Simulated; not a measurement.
**Atomic volumes across the Fe–Si system**

Level of theory: DFT PBE, scalar-relativistic, plane waves, PAW. Settings: cutoff 420 eV, Γ-centred meshes spaced at most about 0.3 Å⁻¹, and about 0.25 Å⁻¹ or finer for metals (2π included), Gaussian smearing. Spin is collinear in cells that carry moments; the others ran without spin or lost their moments.

These are the lowest structures computed at each composition that lie within 60 meV/atom of the hull of the phases computed. The zero of energy is the elements' standard structures at the same level; no fitted shifts are applied.

```csv
phase,form,source,x(Si),ΔE_f (eV/atom),V (Å³/atom)
Fe3Si,"BiF3 (D0_3) type, Fm-3m",COD,0.250,-0.32,10.99
Fe2Si,P-3m1,COD,0.333,-0.38,10.76
Fe5Si3,P6_3/mcm,COD,0.375,-0.38,?
FeSi,"FeSi (B20) type, P2_13",COD,0.500,-0.51,11.00
FeSi2,Cmce,"Materials Project, matches COD",0.667,-0.44,12.49
```

Task: Fit volume against composition (a straight line in the spirit of Zen's rule, through the compounds alone) and estimate the volume per atom of Fe5Si3.

Result: Over the 4 rows the mean fraction of Si is 0.43750 and the mean volume is 11.310 Å³/atom. The sums of products of deviations are S_xx = 0.1027 and S_xy = 0.3689, so the slope is 0.3689/0.1027 = 3.592 (r = 0.84, rms misfit 0.38 Å³/atom). At 0.375 the line gives 11.310 + (3.592) × (0.375 − 0.43750) = 11.09 Å³/atom. The computed value is 11.36 Å³/atom, so the line is off by -0.27 Å³/atom, no more than the largest miss among the fitted rows (0.53 Å³/atom). The rows follow the line poorly, so composition alone is a weak guide to volume here. Its cell: P6_3/mcm (No. 193), a = 6.699 Å, c = 4.678 Å.

The magnetic state reached may not be the lowest. Some types were kept out of the candidates beforehand, so the set may lack a known form.
